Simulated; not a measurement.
# Settings compared: TeO₃

Launch command:

```bash
dft run input.yaml --threads 1 --pin off --max-ram 2560MiB --backend cpu --events-out ev --progress --plain --runs-dir out
```

input.yaml:

```yaml
crystal:
  lattice:
    - [2.354447, -4.392858, 0.0]
    - [0.0, 2.82738, -4.104453]
    - [2.920817, 4.392858, 0.0]
  atoms:
    - { symbol: O, position: [0.892, 0.75, 0.75] }
    - { symbol: O, position: [0.25, 0.392, 0.75] }
    - { symbol: O, position: [0.608, 0.108, 0.75] }
    - { symbol: O, position: [0.108, 0.25, 0.25] }
    - { symbol: O, position: [0.75, 0.608, 0.25] }
    - { symbol: O, position: [0.392, 0.892, 0.25] }
    - { symbol: Te, position: [0.0, 0.0, 0.0] }
    - { symbol: Te, position: [0.5, 0.5, 0.5] }
  symmetry: { tolerance: 0.0003 }
kpoints:
  mp_grid: { grid: [5, 5, 5], shift: [0, 0, 0] }
magnetization:
  spin_polarized: false
scf:
  occupations: { method: methfessel_paxton, width: 0.1743 }
hamiltonian:
  pseudopotentials: { kind: paw }
  xc: pbe
basis:
  ecutwfc: 420
output:
  forces: true
  stress: true
  eigenvalues: true
```

Origin of the cell: a database entry, scaled a little.

Output of this run (shortened):

```
Warning: crystal.lattice misses the space group found at crystal.symmetry.tolerance 3.0e-4 in a digit that the deck types, which is why this is a warning: making the lattice exact moves one o […]
Pseudopotentials: kind: paw
Pseudopotential: O, paw, valence charge 6, recommended cutoff 420 eV (normal), O.paw
Pseudopotential: Te, paw, valence charge 16, recommended cutoff 420 eV (normal), Te.paw
Functional definition: PBE
  exchange = pbe_x(kappa = kappa, mu = beta*pi^2/3)
  correlation = pbe_c(beta = beta)
Crystal: 8 atoms, lattice volume = 95.114 Å³
Basis set: ecut = 420 eV, 1875 PW (Γ), exchange–correlation on 72×72×72 points (8 copies of the dense FFT grid, shifted against one another)
Bands: 42, of which v1, the nominal top of the filled ones, is band 34 counted from 1 (33 counted from 0)
Symmetry: 12 space group operations
Space group: R-3c (ITA 167), of the structure as read, at distance tolerance 1.4e-3 Å
[… 5 lines left out …]
Initial density: superposition of atomic densities (neutral atoms: chi_scale 0, normalization atom), corrected by the library's trained network
Functional: x = pbe(κ = 0.804, μ = 0.219515), c = pbe(β = 0.066725)
SCF iter   1: F=—  HF=-17355.714096 eV  Δρ=2.97e-3  dr2=3.55e-3  defer=5
SCF iter   2: F=—  HF=-17355.713975 eV  S|Δr|=    0.00e0  Δρ=1.57e-3  dr2=8.67e-4  defer=5
SCF iter   3: F=—  HF=-17355.714543 eV  S|Δr|=    0.00e0  Δρ=3.60e-4  dr2=1.00e-4
SCF iter   4: F=—  HF=-17355.714569 eV  S|Δr|=    0.00e0  Δρ=1.11e-4  dr2=7.92e-6
SCF iter   5: F=—  HF=-17355.714579 eV  S|Δr|=    0.00e0  Δρ=5.01e-5  dr2=1.51e-6
SCF iter   6: F=-17355.714580 eV  HF=-17355.714580 eV  S|Δr|=    0.00e0  Δρ=8.84e-6  dr2=5.50e-8
SCF 1 converged in 6 iterations: F = -17355.714580 eV  dr2 = 5.50e-8
SCF converged after 6 iterations
Stability not checked: this state was not tested for a lower state beside it, because cold or Methfessel-Paxton smearing, or corrected tetrahedra, fill the levels in a way that the test cannot read (fill_not_monotonic; […]
Free energy (F): -17355.714580 eV
Harris-Foulkes:  -17355.714580 eV  (|F-HF|=3.48e-9)
Internal energy: -17355.714580 eV  (E = F + TS)
E sigma→0 (E₀):  -17355.714580 eV
Entropy (-TS):   0.000000 eV (0.000 meV/atom)
Fermi energy:    8.527406 eV
--- Per-component energies (eV) ---
  E_band       = -552.126871
  E_kinetic    = 1420.268522
  E_local      = -4450.687071  (includes V_loc(G=0)·N_el)
  E_nonlocal   = -328.644624
  E_hartree    = 2284.097075
  E_xc         = -688.302258
  E_vxc        = -770.468319  (∫ρ·V_xc dr)
  E_paw        = -10284.594219  (= ΣΔE_a)
  E_vpaw       = -990.810871  (= ΣTr[D̂ρ^β])
  E_aug_tail   = 0.014467  (compensation charges beyond the density's cutoff)
  E_ewald      = -5307.866472
  E_smearing   = 0.000000  (= −TS)
  Σ components = -17355.714580   (vs F -17355.714580, Δ=0.00e0)
--- Forces (eV/Å), atoms counted from 1 ---
  atom   1  O      0.000980    -0.001828     0.000000
[… 2 lines left out …]
  atom   4  O     -0.000980     0.001828    -0.000000
  atom   5  O      0.000000    -0.001176     0.001708
  atom   6  O      0.000980    -0.000651    -0.001708
  atom   7  Te     0.000000     0.000000     0.000000
  atom   8  Te     0.000000     0.000000    -0.000000
  max |Σ_I F_I| component: 9.32e-18 eV/Å
--- Stress (GPa, compression-positive) ---
        1.847947      -0.272461      -0.187687
       -0.272461       2.210266      -0.100595
       -0.187687      -0.100595       2.287002
  P = ⅓ Tr σ = 2.1151 GPa (21.151 kbar)
```

The same input was run again with these changes:

1. `scf.lower_state_search` default → standard
2. `kpoints.mp_grid.grid` [5, 5, 5] → [8, 8, 8]; `basis.xc_grid` default → 2; `hamiltonian.pseudopotentials` { kind: paw } → { kind: paw, source: jth }
3. `accuracy` default → medium; `hamiltonian.xc` pbe → rpbe
4. `scf.n_extra_bands` default → 1; `basis.ecutwfc` 420 → "550 eV"; `scf.convergence.dr2_threshold` default → 1.0e-09

```csv
run,end,SCF iterations,P (GPa),max force component (eV/Å),moment (μB),ΔE(σ→0) (meV/atom)
base,converged,6,2.12,0.002,–,0
1,converged,6,2.12,0.002,–,0.00
2,converged,7,15.01,0.673,–,–
3,converged,7,6.07,0.060,–,–
4,converged,8,2.07,0.001,–,-4.93
```

Energies are compared only where functional, datasets, charge and starting cell are the same.

Caveats of the base run: no spin-orbit coupling, though heavy elements are present; wide smearing.

Run 2: the cutoff lies below the datasets' advice.
Run 3: forces of this functional can be a tenth off on datasets made under PBE.

The base run took 3 s on 1 thread of Intel(R) Xeon(R) Platinum 8559C (Emerald Rapids) (shared host), peak memory 0.51 GiB, from the program's own first density.
